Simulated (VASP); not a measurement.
# ZnSiP2 (I-42d) in VASP: a series of runs, part 2 of 2

VASP 6.6.1. Earlier steps stand in the parts before.

## (3) Relaxation of the atoms, PBEsol (supercell [2, 2, 3], atoms moved at random, drawn with an rms of 0.05 Å)

INCAR reads:

```
ALGO     = Normal         # electronic algorithm
EDIFF    = 1E-5           # SCF threshold, eV
EDIFFG   = -0.02          # ionic threshold
ENCUT    = 520            # plane-wave cutoff, eV
GGA      = PS             # functional
IBRION   = 2              # ionic algorithm
ISIF     = 2              # what is computed and relaxed
ISMEAR   = 0              # smearing method
LASPH    = True           # aspherical terms in the spheres
LCHARG   = False          # write CHGCAR
LREAL    = Auto         
LUSENCCL = False        
LWAVE    = False          # write WAVECAR
NELM     = 60             # most SCF steps
NSIM     = 4            
NSW      = 15             # ionic steps
PREC     = Accurate       # precision mode
SIGMA    = 0.05           # smearing width, eV
```

KPOINTS reads:

```
k-points
0
Gamma
  1 1 1
```

POSCAR reads:

```
ZnSiP2
1.0
   -5.3734064728      5.3734064728     10.4600612636
    5.3734064728     -5.3734064728     10.4600612636
    8.0601097092      8.0601097092    -15.6900918954
Zn P Si
24 48 24
Direct
    0.3777670000      0.1264390000      0.1688390000
    0.3781670000      0.1220020000      0.4992600000
    0.3771450000      0.1240240000      0.8334160000
    0.3758630000      0.6266050000      0.1672670000
    0.3738540000      0.6222530000      0.4983260000
    0.3746910000      0.6262520000      0.8345220000
    0.8742940000      0.1228290000      0.1647330000
    0.8800560000      0.1256740000      0.5018950000
    0.8694760000      0.1171810000      0.8247720000
    0.8759080000      0.6241330000      0.1662790000
    0.8713540000      0.6303710000      0.5018720000
    0.8777560000      0.6316530000      0.8383380000
   -0.0043600000     -0.0011950000     -0.0040240000
   -0.0044060000     -0.0006750000      0.3312520000
   -0.0027780000     -0.0003420000      0.6647740000
   -0.0006270000      0.4995410000      0.0002440000
    0.0029480000      0.5021180000      0.3360970000
    0.0013230000      0.4969970000      0.6665060000
    0.4983190000      0.0037660000     -0.0003580000
    0.4960640000     -0.0005060000      0.3309720000
    0.4993530000     -0.0012570000      0.6672750000
    0.4998880000      0.4962390000     -0.0016890000
    0.4997560000      0.4982930000      0.3351850000
    0.5029920000      0.5002830000      0.6694190000
    0.0736140000      0.3106000000      0.0056580000
    0.0680620000      0.3128760000      0.3401250000
    0.0710180000      0.3133050000      0.6713990000
    0.0648840000      0.8113270000      0.0030920000
    0.0721300000      0.8140490000      0.3420100000
    0.0730660000      0.8131690000      0.6732610000
    0.5717310000      0.3148100000      0.0078750000
    0.5708700000      0.3085500000      0.3405830000
    0.5691990000      0.3100690000      0.6722370000
    0.5705690000      0.8146660000      0.0051740000
    0.5747660000      0.8138970000      0.3401120000
    0.5665340000      0.8113970000      0.6715170000
    0.3025510000      0.0664070000      0.3306220000
    0.3045370000      0.0641250000      0.6608120000
    0.3028630000      0.0615700000      0.9943220000
    0.3019180000      0.5647660000      0.3265160000
    0.2960570000      0.5632170000      0.6608980000
    0.3095270000      0.5627870000      1.0001230000
    0.8042880000      0.0578030000      0.3263350000
    0.8036410000      0.0618500000      0.6593100000
    0.8043720000      0.0611150000      0.9939960000
    0.8015940000      0.5587790000      0.3253990000
    0.7991450000      0.5609510000      0.6588200000
    0.8036240000      0.5664900000      0.9968450000
    0.4359970000      0.4299500000      0.1610680000
    0.4366260000      0.4283740000      0.4955500000
    0.4343370000      0.4296610000      0.8280180000
    0.4387430000      0.9286690000      0.1584970000
    0.4348810000      0.9225020000      0.4923430000
    0.4396720000      0.9285060000      0.8292370000
    0.9391500000      0.4280970000      0.1601590000
    0.9433060000      0.4310020000      0.4991390000
    0.9370440000      0.4270920000      0.8262290000
    0.9376660000      0.9294020000      0.1610460000
    0.9389920000      0.9233610000      0.4926670000
    0.9411690000      0.9274640000      0.8265700000
    0.1866130000      0.1961900000      0.1736510000
    0.1883230000      0.2025330000      0.5127490000
    0.1855130000      0.1917450000      0.8378110000
    0.1879770000      0.6983800000      0.1718930000
    0.1799910000      0.6988960000      0.5025120000
    0.1908390000      0.6918760000      0.8381550000
    0.6871490000      0.2003040000      0.1714720000
    0.6850620000      0.2023240000      0.5075450000
    0.6856190000      0.1924560000      0.8378040000
    0.6843700000      0.7009380000      0.1741050000
    0.6853490000      0.6972070000      0.5054950000
    0.6854490000      0.6928990000      0.8378030000
    0.1239440000      0.3732990000      0.1654670000
    0.1252620000      0.3762380000      0.4995600000
    0.1236650000      0.3731440000      0.8324780000
    0.1222140000      0.8742740000      0.1633340000
    0.1234330000      0.8723260000      0.4964860000
    0.1209870000      0.8732280000      0.8333380000
    0.6236990000      0.3741480000      0.1679320000
    0.6214280000      0.3755350000      0.5001290000
    0.6247920000      0.3755580000      0.8331790000
    0.6291950000      0.8696530000      0.1670510000
    0.6262190000      0.8701930000      0.4982860000
    0.6239660000      0.8758210000      0.8333060000
    0.2488890000      0.2516590000     -0.0009320000
    0.2476830000      0.2487990000      0.3308400000
    0.2481240000      0.2500050000      0.6670690000
    0.2436080000      0.7502520000     -0.0021230000
    0.2462410000      0.7501500000      0.3308740000
    0.2511970000      0.7485350000      0.6682370000
    0.7474060000      0.2447290000     -0.0005450000
    0.7470030000      0.2576070000      0.3378020000
    0.7473370000      0.2498520000      0.6681950000
    0.7517430000      0.7511050000      0.0027590000
    0.7500530000      0.7479110000      0.3337140000
    0.7495880000      0.7502560000      0.6678530000
```

Potentials or basis: VASP PAW PBE potentials, release 64 (Zn, P, Si).

Run with:

```bash
> cat potpaw_PBE.64/Zn/POTCAR potpaw_PBE.64/P/POTCAR potpaw_PBE.64/Si/POTCAR > POTCAR
> mpirun -np 1 vasp_gam > vasp.out
```

OUTCAR:

```text
EDIFF = 1E-5
   EDIFFG = -0.02
   ENCUT = 520
   GGA = PS
   IBRION = 2
   ISIF = 2
   ISMEAR = 0
   LASPH = True
   LREAL = Auto
   NELM = 60
   NSW = 15
   PREC = Accurate

 ion  position               nearest neighbor table
   1  0.378  0.126  0.169-  32 2.31  52 2.34  39 2.36  61 2.40
   2  0.378  0.122  0.499-  37 2.31  33 2.34  53 2.39  62 2.47
   3  0.377  0.124  0.833-  54 2.37  38 2.37  31 2.37  63 2.40
   4  0.376  0.627  0.167-  42 2.28  64 2.36  49 2.36  35 2.38
   5  0.374  0.622  0.498-  36 2.35  50 2.36  40 2.38  65 2.43
   6  0.375  0.626  0.835-  66 2.30  41 2.34  51 2.36  34 2.36
[... 88 lines left out ...]
  95  0.750  0.748  0.334-  35 2.22  59 2.24  46 2.25  70 2.26
  96  0.750  0.750  0.668-  47 2.25  60 2.27  71 2.28  36 2.29

  Warning from LATTYP: Got some problem with cell dimensions!
  Tried to take original basis but could not verify dimensions!
  LATTYP: Found a base centered monoclinic cell.
 ALAT       =    20.9201225272
 B/A-ratio  =     0.7264913769
 C/A-ratio  =     0.5994845435
 COS(beta)  =    -0.4170249303

  Lattice vectors:

 A1 = (   5.3734064728,  -5.3734064728, -10.4600612636)
 A2 = (  -5.3734064728,   5.3734064728, -10.4600612636)
 A3 = (   8.0601097092,   8.0601097092,   5.2300306318)

Analysis of symmetry for initial positions (statically):
=====================================================================
 Subroutine PRICEL returns:
 Original cell was already a primitive cell.

 Routine SETGRP: Setting up the symmetry group for a
 base centered monoclinic supercell.

 Subroutine GETGRP returns: Found  1 space group operations
 (whereof  1 operations were pure point group operations)
 out of a pool of  4 trial point group operations.

The static configuration has the point symmetry C_1 .

Analysis of symmetry for dynamics (positions and initial velocities):
=====================================================================
[... 316 lines left out ...]

 Free energy of the ion-electron system (eV)
  ---------------------------------------------------
  ext. energy  EPLUGINS =         0.00000000
  ---------------------------------------------------
  free energy    TOTEN  =      -479.68519708 eV

  energy without entropy =     -479.68519708  energy(sigma->0) =     -479.68519708

------------------------ aborting loop because EDIFF is reached ----------------------------------------

  FORCE on cell =-STRESS in cart. coord.  units (eV):
  Direction    XX          YY          ZZ          XY          YZ          ZX
  --------------------------------------------------------------------------------------
  -------------------------------------------------------------------------------------
  Total        0.0489094     -0.6865436     -6.6442513     -4.9945331     -4.7682936     -4.0971160
  in kB        0.0432432     -0.6070072     -5.8745116     -4.4159141     -4.2158845     -3.6224632
  external PRESSURE =      -2.1460918 kB  Pullay stress =       0.0000000 kB
[... 371 lines left out ...]
  FREE ENERGIE OF THE ION-ELECTRON SYSTEM (eV)
  ---------------------------------------------------
  free  energy   TOTEN  =      -480.8924501723 eV

  energy  without entropy=     -480.8924501723  energy(sigma->0) =     -480.89245017

[... ionic steps 4 to 11 ...]

--------------------------------------- Ionic step       12  -------------------------------------------

 number of electron     624.0000132 magnetization

------------------------ aborting loop because EDIFF is reached ----------------------------------------
[... 255 lines left out ...]
--------------------------------------- Ionic step       14  -------------------------------------------

 number of electron     624.0000138 magnetization

 Free energy of the ion-electron system (eV)
  ---------------------------------------------------
  ext. energy  EPLUGINS =         0.00000000
  ---------------------------------------------------
  free energy    TOTEN  =      -481.09484074 eV

  energy without entropy =     -481.09484074  energy(sigma->0) =     -481.09484074

 E-fermi :   4.8493     XC(G=0):  -9.9786

 val. band max:        4.6059766235   @ k =   0.0000   0.0000   0.0000
 cond. band min:       5.7698432960   @ k =   0.0000   0.0000   0.0000
 fundamental gap:      1.1638666724
 Fermi energy:         4.8492774019

 k-point     1 :       0.0000    0.0000    0.0000
  band No.  band energies     occupation
      1      -8.4721      2.00000
      2      -7.7917      2.00000
      3      -7.7907      2.00000
      4      -7.7904      2.00000
      5      -7.7893      2.00000
      6      -7.7394      2.00000
[... 316 lines left out ...]
    323       6.8011      0.00000
    324       6.8020      0.00000
 [bands above 324 left out]

------------------------ aborting loop because EDIFF is reached ----------------------------------------

  FORCE on cell =-STRESS in cart. coord.  units (eV):
  Direction    XX          YY          ZZ          XY          YZ          ZX
  --------------------------------------------------------------------------------------
  -------------------------------------------------------------------------------------
  Total       -5.5752086     -5.5785109    -10.2153386     -4.5235870     -2.6896749     -2.6653909
  in kB       -4.9293181     -4.9322377     -9.0318867     -3.9995273     -2.3780748     -2.3566041
  external PRESSURE =      -6.2978142 kB  Pullay stress =       0.0000000 kB
[... 111 lines left out ...]
  FREE ENERGIE OF THE ION-ELECTRON SYSTEM (eV)
  ---------------------------------------------------
  free  energy   TOTEN  =      -481.0948407378 eV

  energy  without entropy=     -481.0948407378  energy(sigma->0) =     -481.09484074

 reached required accuracy - stopping structural energy minimisation
```

Wall time 9.9 min (1 × NVIDIA H100 80GB with 1 thread of AMD EPYC 7R13 (Zen 3), shared host); peak memory 2.6 GiB.

The run converged, but some of its settings lie outside the range that counts as converged, so its numbers aren't taken as properties of the crystal.

Results:

- Free energy: -481.0948 eV
- Energy gained by relaxing: 14.7 meV/atom
- Ionic steps: 14
- Pressure after relaxing: -0.6 GPa
- Largest force after relaxing: 0.016 eV/Å
- Band gap on the k mesh: 1.16 eV

Caveat: the k mesh is coarse (spacing up to 0.66 Å⁻¹), so the values aren't converged; the PAW data sets were made with another functional, which shifts forces and pressure a little; an odd mesh through Γ misses points on the zone boundary, where band edges often lie.

## (4) Single point, HSE06 (supercell [2, 2, 2], atoms moved at random, drawn with an rms of 0.05 Å)

POSCAR reads:

```
ZnSiP2
1.0
   -5.3734064728      5.3734064728     10.4600612636
    5.3734064728     -5.3734064728     10.4600612636
    5.3734064728      5.3734064728    -10.4600612636
Zn P Si
16 32 16
Direct
    0.3777670000      0.1264390000      0.2532580000
    0.3781670000      0.1220020000      0.7488900000
    0.3771450000      0.6240240000      0.2501230000
    0.3758630000      0.6266050000      0.7509000000
    0.8738540000      0.1222530000      0.2474890000
    0.8746910000      0.1262520000      0.7517830000
    0.8742940000      0.6228290000      0.2470990000
    0.8800560000      0.6256740000      0.7528430000
   -0.0055240000     -0.0078190000     -0.0128420000
    0.0009080000     -0.0008670000      0.4994180000
   -0.0036460000      0.5053710000      0.0028080000
    0.0027560000      0.5066530000      0.5075080000
    0.4956400000     -0.0011950000     -0.0060360000
    0.4955940000     -0.0006750000      0.4968780000
    0.4972220000      0.4996580000     -0.0028380000
    0.4993730000      0.4995410000      0.5003660000
    0.0740980000      0.3146180000      0.0127960000
    0.0724740000      0.3094970000      0.5084090000
    0.0694700000      0.8162660000      0.0081130000
    0.0672150000      0.8119940000      0.5051090000
    0.5705040000      0.3112430000      0.0095630000
    0.5710380000      0.3087390000      0.5061160000
    0.5709060000      0.8107930000      0.0114280000
    0.5741430000      0.8127830000      0.5127790000
    0.3063130000      0.0606000000      0.4911860000
    0.3007610000      0.0628760000      0.9928870000
    0.3037170000      0.5633050000      0.4897980000
    0.2975830000      0.5613270000      0.9873370000
    0.8048290000      0.0640490000      0.4957140000
    0.8057650000      0.0631690000      0.9925900000
    0.8044290000      0.5648100000      0.4945110000
    0.8035690000      0.5585500000      0.9935740000
    0.4355480000      0.4264180000      0.2410540000
    0.4369190000      0.4310150000      0.7404600000
    0.4411160000      0.9302470000      0.2428670000
    0.4328840000      0.9277470000      0.7399740000
    0.9362020000      0.4327570000      0.2459330000
    0.9381880000      0.4304740000      0.7412180000
    0.9365140000      0.9279190000      0.2414820000
    0.9355690000      0.9311150000      0.7397740000
    0.1797070000      0.1968680000      0.2586490000
    0.1931770000      0.1964370000      0.7674850000
    0.1879390000      0.6914540000      0.2568030000
    0.1872910000      0.6955010000      0.7562660000
    0.6880230000      0.1947660000      0.2582950000
    0.6852440000      0.1924300000      0.7554000000
    0.6827950000      0.6946020000      0.2555310000
    0.6872740000      0.7001400000      0.7625690000
    0.1234970000      0.3761000000      0.2502530000
    0.1241260000      0.3745240000      0.7519750000
    0.1218370000      0.8758120000      0.2506780000
    0.1262430000      0.8748200000      0.7463960000
    0.6223810000      0.3686530000      0.2471650000
    0.6271720000      0.3746560000      0.7525070000
    0.6266500000      0.8742470000      0.2488890000
    0.6308060000      0.8771530000      0.7573590000
    0.2495440000      0.2482420000     -0.0020050000
    0.2501660000      0.2505530000      0.5002200000
    0.2514920000      0.7445120000     -0.0023480000
    0.2536690000      0.7486140000      0.4985050000
    0.7491130000      0.2500390000      0.0018260000
    0.7508230000      0.2563820000      0.5104730000
    0.7480130000      0.7455940000     -0.0019340000
    0.7504770000      0.7522290000      0.4991890000
```

INCAR.step1 reads:

```
PREC = Accurate
ENCUT = 520
EDIFF = 1E-5
ISMEAR = 0
SIGMA = 0.05
LREAL = Auto
LASPH = True
NELM = 100
ALGO = Normal
ISIF = 2
LWAVE = True
LCHARG = False
NSIM = 8
GGA = PE
LUSENCCL = False
```

INCAR.step2 reads:

```
PREC = Accurate
ENCUT = 520
EDIFF = 1E-5
ISMEAR = 0
SIGMA = 0.05
LREAL = Auto
LASPH = True
NELM = 100
ALGO = Normal
ISIF = 2
LWAVE = False
LCHARG = False
GGA = PE
LHFCALC = True
HFSCREEN = 0.2
PRECFOCK = Fast
NSIM = 8
ISTART = 1
LUSENCCL = False
```

KPOINTS reads:

```
Automatic mesh
0
Gamma
  1 1 1
```

Run with:

```bash
> cat potpaw_PBE.64/Zn/POTCAR potpaw_PBE.64/P/POTCAR potpaw_PBE.64/Si/POTCAR > POTCAR
> cp INCAR.step1 INCAR
> mpirun -np 1 vasp_gam > vasp.out
> cp INCAR.step2 INCAR
> mpirun -np 1 vasp_gam > vasp.out
```

Run time: 3.5 min. Hardware: 1 × NVIDIA H100 80GB with 1 thread of AMD EPYC 7R13 (Zen 3), shared host; peak memory 2.5 GiB.

These settings aren't checked as converged: the numbers below hold their error.

Results:

| Item | Value |
| --- | --- |
| Free energy | -349.4292 eV |
| Pressure | 0.9 GPa |
| Largest force | 1.565 eV/Å |
| Band gap on the k mesh | 2.00 eV |

Caveat: the k mesh is coarse (spacing up to 0.83 Å⁻¹), so the values aren't converged, least of all with exact exchange; the PAW data sets were made with another functional, which shifts forces and pressure a little; an odd mesh through Γ misses points on the zone boundary, where band edges often lie.

## (5) Single point, r2SCAN0 (supercell [2, 2, 1], atoms moved at random, drawn with an rms of 0.05 Å)

POSCAR reads:

```
ZnSiP2
1.0
   -5.3734064728      5.3734064728     10.4600612636
    5.3734064728     -5.3734064728     10.4600612636
    2.6867032364      2.6867032364     -5.2300306318
Zn P Si
8 16 8
Direct
    0.3777670000      0.1264390000      0.5065170000
    0.3781670000      0.6220020000      0.4977790000
    0.8771450000      0.1240240000      0.5002470000
    0.8758630000      0.6266050000      0.5018010000
   -0.0011460000     -0.0027470000     -0.0050210000
   -0.0003090000      0.5012520000      0.0035650000
    0.4992940000     -0.0021710000     -0.0058010000
    0.5050560000      0.5006740000      0.0056860000
    0.0656270000      0.3046810000     -0.0083820000
    0.0720590000      0.8116330000      0.0161370000
    0.5675050000      0.3178710000      0.0229170000
    0.5739070000      0.8191530000      0.0323170000
    0.2994890000      0.0613050000      0.9706280000
    0.2994430000      0.5618250000      0.9764550000
    0.8010710000      0.0621580000      0.9770220000
    0.8032230000      0.5620410000      0.9834310000
    0.4404480000      0.4309670000      0.4909890000
    0.4388230000      0.9258460000      0.4822150000
    0.9358190000      0.4326150000      0.4816230000
    0.9335640000      0.9283430000      0.4756150000
    0.1868530000      0.1948930000      0.5191260000
    0.1873880000      0.6923900000      0.5122330000
    0.6872560000      0.1944440000      0.5228560000
    0.6904920000      0.6964340000      0.5255590000
    0.1274630000      0.3731000000      0.4996730000
    0.1219110000      0.8753760000      0.5030740000
    0.6248670000      0.3758050000      0.4968970000
    0.6187340000      0.8738270000      0.4919760000
    0.2509790000      0.2515490000      0.0087290000
    0.2519160000      0.7506690000      0.0024820000
    0.7505800000      0.2523100000      0.0063240000
    0.7497190000      0.7460500000      0.0044490000
```

INCAR.step1 reads:

```
  PREC = Accurate
  ENCUT = 520
  EDIFF = 1E-5
  ISMEAR = 0
  SIGMA = 0.05
  LREAL = Auto
  LASPH = True
  NELM = 60
  ALGO = Normal
  ISIF = 2
  LWAVE = True
  LCHARG = False
  NSIM = 16
  GGA = PE
  LUSENCCL = False
```

INCAR.step2 reads:

```
  PREC = Accurate
  ENCUT = 520
  EDIFF = 1E-5
  ISMEAR = 0
  SIGMA = 0.05
  LREAL = Auto
  LASPH = True
  NELM = 60
  ALGO = Normal
  ISIF = 2
  LWAVE = False
  LCHARG = False
  METAGGA = R2SCAN
  LHFCALC = True
  AEXX = 0.25
  LMIXTAU = True
  PRECFOCK = Fast
  NSIM = 16
  ISTART = 1
  LUSENCCL = False
```

KPOINTS is that of step 4.

Run with:

```bash
> cat potpaw_PBE.64/Zn/POTCAR potpaw_PBE.64/P/POTCAR potpaw_PBE.64/Si/POTCAR > POTCAR
> cp INCAR.step1 INCAR
> mpirun -np 1 vasp_gam > vasp.out
> cp INCAR.step2 INCAR
> mpirun -np 1 vasp_gam > vasp.out
```

Run time: 1.8 min. Hardware: 1 × NVIDIA H100 80GB with 1 thread of AMD EPYC 7R13 (Zen 3), shared host; peak memory 3.1 GiB.

These settings aren't checked as converged: the numbers below hold their error.

Results:

| Quantity | Value |
| --- | --- |
| Free energy | -303.8271 eV |
| Pressure | -1.7 GPa |
| Largest force | 1.804 eV/Å |
| Band gap on the k mesh | 2.96 eV |

Caveat: the k mesh is coarse (spacing up to 1.65 Å⁻¹), so the values aren't converged, least of all with exact exchange; the PAW data sets were made with another functional, which shifts forces and pressure a little; an odd mesh through Γ misses points on the zone boundary, where band edges often lie.
